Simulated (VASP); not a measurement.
# CaF2 (Fluorite) (Fm-3m) in VASP: a series of runs

One crystal, CaF2 (Fluorite), is run at these levels: PBE; tasks: single point.

All numbers are computed with VASP 6.6.1; they aren't measurements. Logs are shortened: lines on timing, memory, paths and dates and some standing lists are left out, and cuts for length are marked.

**1. Starting point**

The structure is cubic, space group Fm-3m (No. 225). Conventional cell: a = 5.462 Å, b = 5.462 Å, c = 5.462 Å, α = 90.00°, β = 90.00°, γ = 90.00°. Ca (site symmetry m-3m) has 8 F at 2.37 Å as nearest neighbours. Around F (site symmetry -43m) lie 4 Ca at 2.37 Å.

**2. Single point, PBE**

The input, INCAR:

```
PREC = Accurate ; ENCUT = 520
EDIFF = 1E-6 ; ISMEAR = 0
SIGMA = 0.01 ; LREAL = F
LASPH = T ; NELM = 100
ALGO = Normal ; ISIF = 2
LWAVE = F ; LCHARG = T
GGA = PE ; LELF = T
LVHAR = T ; NBANDS = 19
```

The input, KPOINTS:

```
Automatic mesh
0
Gamma
  6 6 6
```

The input, POSCAR:

```
CaF2
1.0
    0.0000000000      2.7310000000      2.7310000000
    2.7310000000      0.0000000000      2.7310000000
    2.7310000000      2.7310000000      0.0000000000
Ca F
1 2
Direct
    0.0000000000      0.0000000000      0.0000000000
    0.2500000000      0.2500000000      0.2500000000
    0.7500000000      0.7500000000      0.7500000000
```

Potentials or basis: VASP PAW PBE potentials, release 64 (Ca_sv, F).

Started as:

```bash
$ cat potpaw_PBE.64/Ca_sv/POTCAR potpaw_PBE.64/F/POTCAR > POTCAR
$ mpirun -np 1 vasp_std > vasp.out
```

OUTCAR:

```text
PREC = Accurate
   ENCUT = 520
   EDIFF = 1E-6
   ISMEAR = 0
   LREAL = F
   LASPH = T
   NELM = 100
   ISIF = 2
   GGA = PE

 ion  position               nearest neighbor table
   1  0.000  0.000  0.000-   3 2.37   3 2.37   3 2.37   2 2.37   3 2.37   2 2.37   2 2.37   2 2.37

   2  0.250  0.250  0.250-   1 2.37   1 2.37   1 2.37   1 2.37
   3  0.750  0.750  0.750-   1 2.37   1 2.37   1 2.37   1 2.37

  LATTYP: Found a face centered cubic cell.
 ALAT       =     5.4620000000

  Lattice vectors:

 A1 = (   0.0000000000,   2.7310000000,   2.7310000000)
 A2 = (   2.7310000000,   0.0000000000,   2.7310000000)
 A3 = (   2.7310000000,   2.7310000000,   0.0000000000)

Analysis of symmetry for initial positions (statically):
=====================================================================
 Subroutine PRICEL returns:
 Original cell was already a primitive cell.

 Routine SETGRP: Setting up the symmetry group for a
 face centered cubic supercell.

 Subroutine GETGRP returns: Found 48 space group operations
 (whereof 48 operations were pure point group operations)
 out of a pool of 48 trial point group operations.

The static configuration has the point symmetry O_h .

Analysis of symmetry for dynamics (positions and initial velocities):
=====================================================================
 Subroutine PRICEL returns:
 Original cell was already a primitive cell.

 Routine SETGRP: Setting up the symmetry group for a
 face centered cubic supercell.

 Subroutine GETGRP returns: Found 48 space group operations
 (whereof 48 operations were pure point group operations)
 out of a pool of 48 trial point group operations.

The dynamic configuration has the point symmetry O_h .

 Subroutine INISYM returns: Found 48 space group operations
 (whereof 48 operations are pure point group operations),
 and found     1 'primitive' translations

----------------------------------------------------------------------------------------

                                     Primitive cell

  volume of cell :      40.7376

  direct lattice vectors                    reciprocal lattice vectors
     0.000000000  2.731000000  2.731000000    -0.183083120  0.183083120  0.183083120
     2.731000000  0.000000000  2.731000000     0.183083120 -0.183083120  0.183083120
     2.731000000  2.731000000  0.000000000     0.183083120  0.183083120 -0.183083120

  length of vectors
     3.862217239  3.862217239  3.862217239     0.317109265  0.317109265  0.317109265

  position of ions in fractional coordinates (direct lattice)
     0.000000000  0.000000000  0.000000000
     0.250000000  0.250000000  0.250000000
     0.750000000  0.750000000  0.750000000

  ion indices of the primitive-cell ions
   primitive index   ion index
                 1           1
                 2           2
                 3           3

----------------------------------------------------------------------------------------

 KPOINTS: Automatic mesh

Automatic generation of k-mesh.
 Grid dimensions read from file:
 generate k-points for:    6    6    6

 Generating k-lattice:

  Cartesian coordinates                     Fractional coordinates (reciprocal lattice)
    -0.030513853  0.030513853  0.030513853     0.166666667  0.000000000  0.000000000
     0.030513853 -0.030513853  0.030513853     0.000000000  0.166666667  0.000000000
     0.030513853  0.030513853 -0.030513853     0.000000000  0.000000000  0.166666667

  Length of vectors
     0.052851544  0.052851544  0.052851544

  Shift w.r.t. Gamma in fractional coordinates (k-lattice)
     0.000000000  0.000000000  0.000000000

 Subroutine IBZKPT returns following result:
 ===========================================

 Found     16 irreducible k-points:

 Following reciprocal coordinates:
            Coordinates               Weight
  0.000000  0.000000  0.000000      1.000000
  0.166667  0.000000  0.000000      8.000000
  0.333333  0.000000  0.000000      8.000000
  0.500000  0.000000  0.000000      4.000000
  0.166667  0.166667  0.000000      6.000000
  0.333333  0.166667  0.000000     24.000000
[... 8 lines left out ...]
 -0.333333  0.333333  0.166667     24.000000
 -0.333333  0.500000  0.166667     12.000000
   k-points           NKPTS =     16   k-points in BZ     NKDIM =     16   number of bands    NBANDS=     19
   number of dos      NEDOS =    301   number of ions     NIONS =      3
   total plane-waves  NPLWV =  27000
   dimension x,y,z NGX =    30 NGY =   30 NGZ =   30
   dimension x,y,z NGXF=    60 NGYF=   60 NGZF=   60
   ions per type =               1   2
   NGX,Y,Z   is equivalent  to a cutoff of  12.91, 12.91, 12.91 a.u.
   NGXF,Y,Z  is equivalent  to a cutoff of  25.83, 25.83, 25.83 a.u.
 SYSTEM =  unknown system
   PREC   = accura    normal or accurate (medium, high low for compatibility)
   ISTART =      0    job   : 0-new  1-cont  2-samecut
   ICHARG =      2    charge: 1-file 2-atom 10-const
   ISPIN  =      1    spin polarized calculation?
   LNONCOLLINEAR =      F non collinear calculations
   LSORBIT =      F    spin-orbit coupling
   LASPH  =      T    aspherical Exc in radial PAW
   ENCUT  =  520.0 eV  38.22 Ry    6.18 a.u.   7.18  7.18  7.18*2*pi/ulx,y,z
   NELM   =    100;   NELMIN=  2; NELMDL= -5     # of ELM steps
   EDIFF  = 0.1E-05   stopping-criterion for ELM
   LREAL  =      F    real-space projection
   EDIFFG = 0.1E-04   stopping-criterion for IOM
   NSW    =      0    number of steps for IOM
   IBRION =     -1    ionic relax: 0-MD 1-quasi-New 2-CG
   NFREE  =      0    steps in history (QN), initial steepest desc. (CG)
   ISIF   =      2    stress and relaxation
   ISYM   =      2    0-nonsym 1-usesym 2-fastsym
   POTIM  = 0.5000    time-step for ionic-motion
   TEBEG  =    0.0;   TEEND  =   0.0 temperature during run
   PSTRESS=    0.0 pullay stress
   NELECT =      24.0000    total number of electrons
   NUPDOWN=      -1.0000    fix difference up-down
   EMIN   =  10.00;   EMAX   =-10.00  energy-range for DOS
   EFERMI =   0.00;   METHOD = LEGACY
   ISMEAR =     0;   SIGMA  =   0.01  broadening in eV -4-tet -1-fermi 0-gaus
   EFERMI_NEDOS =   21; number of points for ismear=-14 and -15
   IALGO  =     38    algorithm
   IMIX   =      4    mixing-type and parameters
     AMIX     =   0.40;   BMIX     =  1.00
     AMIX_MAG =   1.60;   BMIX_MAG =  1.00
  volume/ion in A,a.u.               =      13.58        91.64
  Fermi-wavevector in a.u.,A,eV,Ry     =   1.372398  2.593457 25.626266  1.883477
  Thomas-Fermi vector in A             =   2.498009
   LORBIT       =      0    0 simple, 1 ext, 2 COOP (PROOUT), +10 PAW based schemes
   GGA     = PE    functional components
   LHFCALC =     F    Hartree Fock is set to
   AEXX    =    0.0000 exact exchange contribution
   IVDW    =     0    specifies the selected vdW correction
   LEPSILON=     F    determine dielectric tensor
   LRPA    =     F    only Hartree local field effects (RPA)
 non-spin polarized calculation
 Gauss-broadening in eV      SIGMA  =   0.01
  energy-cutoff  :      520.00
  volume of cell :       40.74
 maximum number of plane-waves:      1113
 NGX is ok and might be reduce to    30
   NGX = 15   NGY = 15   NGZ = 15

 number of electron      23.9999987 magnetization

 Free energy of the ion-electron system (eV)
  ---------------------------------------------------
  ext. energy  EPLUGINS =         0.00000000
  ---------------------------------------------------
  free energy    TOTEN  =       -17.32883830 eV

  energy without entropy =      -17.32883830  energy(sigma->0) =      -17.32883830

 E-fermi :  -0.8936     XC(G=0):  -9.6316

 val. band max:       -0.9684419341   @ k =   0.5000   0.5000   0.0000
 cond. band min:       6.3097571530   @ k =   0.0000   0.0000   0.0000
 fundamental gap:      7.2781990871
 Fermi energy:        -0.8936151846

 k-point     1 :       0.0000    0.0000    0.0000
  band No.  band energies     occupation
      1     -36.9947      2.00000
      2     -20.9024      2.00000
      3     -20.1318      2.00000
      4     -17.9337      2.00000
      5     -17.9337      2.00000
      6     -17.9337      2.00000
[... 11 lines left out ...]
     18      10.2576      0.00000
     19      15.9783      0.00000

 k-point     2 :       0.1667    0.0000    0.0000
  band No.  band energies     occupation
      1     -36.9864      2.00000
      2     -20.9662      2.00000
      3     -20.2039      2.00000
      4     -17.9442      2.00000
      5     -17.9442      2.00000
      6     -17.8158      2.00000
[... 11 lines left out ...]
     18      10.1894      0.00000
     19      14.8420      0.00000

 k-point     3 :       0.3333    0.0000    0.0000
  band No.  band energies     occupation
      1     -36.9696      2.00000
      2     -21.0314      2.00000
      3     -20.4137      2.00000
      4     -17.9651      2.00000
      5     -17.9651      2.00000
      6     -17.5676      2.00000
[... 11 lines left out ...]
     18      10.0536      0.00000
     19      13.2667      0.00000

 k-point     4 :       0.5000    0.0000    0.0000
  band No.  band energies     occupation
      1     -36.9612      2.00000
      2     -21.0258      2.00000
      3     -20.5567      2.00000
      4     -17.9754      2.00000
      5     -17.9754      2.00000
      6     -17.4404      2.00000
[... 231 lines left out ...]
     18      11.0076      0.00000
     19      14.3184      0.00000

 k-point    15 :      -0.3333    0.3333    0.1667
  band No.  band energies     occupation
      1     -36.9530      2.00000
      2     -20.9222      2.00000
      3     -20.8103      2.00000
      4     -18.0180      2.00000
      5     -17.6860      2.00000
      6     -17.5637      2.00000
[... 11 lines left out ...]
     18      12.2977      0.00000
     19      13.6027      0.00000

 k-point    16 :      -0.3333    0.5000    0.1667
  band No.  band energies     occupation
      1     -36.9502      2.00000
      2     -21.0679      2.00000
      3     -20.6783      2.00000
      4     -18.0395      2.00000
      5     -17.7994      2.00000
      6     -17.4235      2.00000
[... 11 lines left out ...]
     18      13.5669      0.00000
     19      13.6143      0.00000

------------------------ aborting loop because EDIFF is reached ----------------------------------------

  FORCE on cell =-STRESS in cart. coord.  units (eV):
  Direction    XX          YY          ZZ          XY          YZ          ZX
  --------------------------------------------------------------------------------------
  -------------------------------------------------------------------------------------
  Total        0.6478115      0.6478115      0.6478115      0.0000000      0.0000000      0.0000000
  in kB       25.4779305     25.4779305     25.4779305      0.0000000      0.0000000      0.0000000
  external PRESSURE =      25.4779305 kB  Pullay stress =       0.0000000 kB

 VOLUME and BASIS-vectors are now :
 -----------------------------------------------------------------------------
  energy-cutoff  :      520.00
  volume of cell :       40.74
      direct lattice vectors                 reciprocal lattice vectors
     0.000000000  2.731000000  2.731000000    -0.183083120  0.183083120  0.183083120
     2.731000000  0.000000000  2.731000000     0.183083120 -0.183083120  0.183083120
     2.731000000  2.731000000  0.000000000     0.183083120  0.183083120 -0.183083120

 POSITION                                       TOTAL-FORCE (eV/Angst)
 -----------------------------------------------------------------------------------
      0.00000      0.00000      0.00000        -0.000000      0.000000     -0.000000
      1.36550      1.36550      1.36550         0.000000     -0.000000      0.000000
      4.09650      4.09650      4.09650        -0.000000      0.000000      0.000000
 -----------------------------------------------------------------------------------
    total drift:                                0.000000     -0.000000      0.000000

  FREE ENERGIE OF THE ION-ELECTRON SYSTEM (eV)
  ---------------------------------------------------
  free  energy   TOTEN  =       -17.3288383001 eV

  energy  without entropy=      -17.3288383001  energy(sigma->0) =      -17.32883830
```

It took 23 s on 1 thread of AMD EPYC 7R43 (Zen 3), shared host; peak memory 0.13 GiB.

Results:

* Free energy: -17.3288 eV
* Pressure: 2.5 GPa
* Band gap on the k mesh: 7.28 eV, indirect (least direct gap 7.53 eV)

Levels at points of the mesh, in eV from the valence-band top:
```csv
k point,band 9,band 10,band 11,band 12,band 13,band 14,band 15,band 16
"(0.00, 0.00, 0.00)",-2.11,-0.26,-0.26,-0.26,7.28,9.17,9.17,11.23
"(0.50, 0.00, 0.00)",-1.29,-1.24,-0.84,-0.84,9.38,9.38,9.74,10.73
"(0.50, 0.50, 0.00)",-1.65,-0.37,-0.37,0.00,8.12,9.52,10.08,10.87
```

A k mesh can miss the band edges.

**3. Single point, PBE**

The input, INCAR:

```
PREC     = Accurate       # precision mode
ENCUT    = 520            # plane-wave cutoff, eV
EDIFF    = 1E-7           # SCF threshold, eV
ISMEAR   = 0              # smearing method
SIGMA    = 0.01           # smearing width, eV
LREAL    = F              # projectors in reciprocal space
LASPH    = T              # aspherical terms in the spheres
NELM     = 100            # most SCF steps
ALGO     = Normal         # electronic algorithm
ISIF     = 2              # what is computed and relaxed
LWAVE    = F              # write WAVECAR
LCHARG   = F              # write CHGCAR
GGA      = PE             # functional
NBANDS   = 19             # bands
```

KPOINTS is that of step 2.

POSCAR: that of step 2 with these lines changed.

```diff
@@ -10,2 +10,2 @@
     0.2500000000      0.2500000000      0.2500000000
-    0.7500000000      0.7500000000      0.7500000000
+    0.7518308312      0.7481691688      0.7518308312
```

Potentials or basis: VASP PAW PBE potentials, release 64 (Ca_sv, F).

Started as:

```bash
$ cat potpaw_PBE.64/Ca_sv/POTCAR potpaw_PBE.64/F/POTCAR > POTCAR
$ mpirun -np 1 vasp_std > vasp.out
```

OUTCAR:

```text
PREC = Accurate
   ENCUT = 520
   EDIFF = 1E-7
   ISMEAR = 0
   LREAL = F
   LASPH = T
   NELM = 100
   ISIF = 2
   GGA = PE

 ion  position               nearest neighbor table
   1  0.000  0.000  0.000-   3 2.36   3 2.36   2 2.37   2 2.37   2 2.37   2 2.37   3 2.37   3 2.37

   2  0.250  0.250  0.250-   1 2.37   1 2.37   1 2.37   1 2.37
   3  0.752  0.748  0.752-   1 2.36   1 2.36   1 2.37   1 2.37

  LATTYP: Found a face centered cubic cell.
 ALAT       =     5.4620000000

  Lattice vectors:

 A1 = (   0.0000000000,   2.7310000000,   2.7310000000)
 A2 = (   2.7310000000,   0.0000000000,   2.7310000000)
 A3 = (   2.7310000000,   2.7310000000,   0.0000000000)

Analysis of symmetry for initial positions (statically):
=====================================================================
 Subroutine PRICEL returns:
 Original cell was already a primitive cell.

 Routine SETGRP: Setting up the symmetry group for a
 face centered cubic supercell.

 Subroutine GETGRP returns: Found  4 space group operations
[... 162 lines left out ...]
  ext. energy  EPLUGINS =         0.00000000
  ---------------------------------------------------
  free energy    TOTEN  =       -17.32860085 eV

  energy without entropy =      -17.32860085  energy(sigma->0) =      -17.32860085

 E-fermi :  -0.8962     XC(G=0):  -9.6314

 val. band max:       -0.9675465789   @ k =   0.5000   0.0000   0.5000
 cond. band min:       6.3099858249   @ k =   0.0000   0.0000   0.0000
 fundamental gap:      7.2775324038
 Fermi energy:        -0.8961875183

 k-point     1 :       0.0000    0.0000    0.0000
  band No.  band energies     occupation
      1     -36.9940      2.00000
      2     -20.9017      2.00000
      3     -20.1310      2.00000
      4     -17.9337      2.00000
      5     -17.9331      2.00000
      6     -17.9325      2.00000
[... 505 lines left out ...]
      6     -17.6965      2.00000
[... 11 lines left out ...]
     18      10.2176      0.00000
     19      14.3860      0.00000

 [... further k-points ...]
[... 5 lines left out ...]
  --------------------------------------------------------------------------------------
  -------------------------------------------------------------------------------------
  Total        0.6291743      0.6297302      0.6291743      0.0000000     -0.0000000      0.0276511
  in kB       24.7449427     24.7668073     24.7449427      0.0000000     -0.0000000      1.0874951
  external PRESSURE =      24.7522309 kB  Pullay stress =       0.0000000 kB

 VOLUME and BASIS-vectors are now :
 -----------------------------------------------------------------------------
  energy-cutoff  :      520.00
  volume of cell :       40.74
      direct lattice vectors                 reciprocal lattice vectors
     0.000000000  2.731000000  2.731000000    -0.183083120  0.183083120  0.183083120
     2.731000000  0.000000000  2.731000000     0.183083120 -0.183083120  0.183083120
     2.731000000  2.731000000  0.000000000     0.183083120  0.183083120 -0.183083120

 POSITION                                       TOTAL-FORCE (eV/Angst)
 -----------------------------------------------------------------------------------
      0.00000      0.00000      0.00000         0.000000      0.022926      0.000000
      1.36550      1.36550      1.36550         0.000000      0.024608      0.000000
      4.09650      4.10650      4.09650         0.000000     -0.047534      0.000000
 -----------------------------------------------------------------------------------
    total drift:                                0.000000      0.000182      0.000000

  FREE ENERGIE OF THE ION-ELECTRON SYSTEM (eV)
  ---------------------------------------------------
  free  energy   TOTEN  =       -17.3286008471 eV

  energy  without entropy=      -17.3286008471  energy(sigma->0) =      -17.32860085
```

stdout:

```text
POSCAR found type information on POSCAR CaF
 POSCAR found :  2 types and       3 ions
 scaLAPACK will be used
 LDA part: xc-table for (Slater+PW92), standard interpolation
 POSCAR, INCAR and KPOINTS ok, starting setup
 FFT: planning ... GRIDC
 FFT: planning ... GRID_SOFT
 FFT: planning ... GRID
 WAVECAR not read
 entering main loop
```

Run time: 55 s. Hardware: 1 thread of AMD EPYC 7R43 (Zen 3), shared host; peak memory 0.15 GiB.

Results:

- Free energy: -17.3286 eV
- Pressure: 2.5 GPa
- Largest force: 0.048 eV/Å
- Band gap on the k mesh: 7.28 eV, indirect (least direct gap 7.53 eV)

Forces on the atoms (eV/Å):
```
Ca   0.000  0.023  0.000
F    0.000  0.025  0.000
F    0.000 -0.048  0.000
```

Stress tensor (GPa, compression positive):
```
2.47 0.00 0.11
0.00 2.48 0.00
0.11 0.00 2.47
```

Levels at points of the mesh, in eV from the valence-band top:
| k point | band 8 | band 9 | band 10 | band 11 | band 12 | band 13 | band 14 | band 15 | band 16 | band 17 |
| --- | --- | --- | --- | --- | --- | --- | --- | --- | --- | --- |
| (0.00, 0.00, 0.00) | -2.11 | -2.10 | -0.26 | -0.26 | -0.25 | 7.28 | 9.16 | 9.16 | 11.21 | 11.23 |
| (0.50, 0.00, 0.00) | -1.51 | -1.29 | -1.24 | -0.84 | -0.82 | 9.37 | 9.39 | 9.75 | 10.73 | 10.96 |
| (0.00, 0.50, 0.00) | -1.50 | -1.29 | -1.23 | -0.85 | -0.83 | 9.37 | 9.39 | 9.74 | 10.73 | 10.94 |
| (0.50, 0.50, 0.00) | -1.65 | -1.65 | -0.37 | -0.37 | 0.00 | 8.12 | 9.51 | 10.08 | 10.86 | 10.86 |
| (0.50, 0.00, 0.50) | -1.65 | -1.64 | -0.37 | -0.36 | 0.00 | 8.12 | 9.52 | 10.08 | 10.85 | 10.88 |

A k mesh can miss the band edges. A hybrid or GW would open this gap; PBE tends to underestimate it.
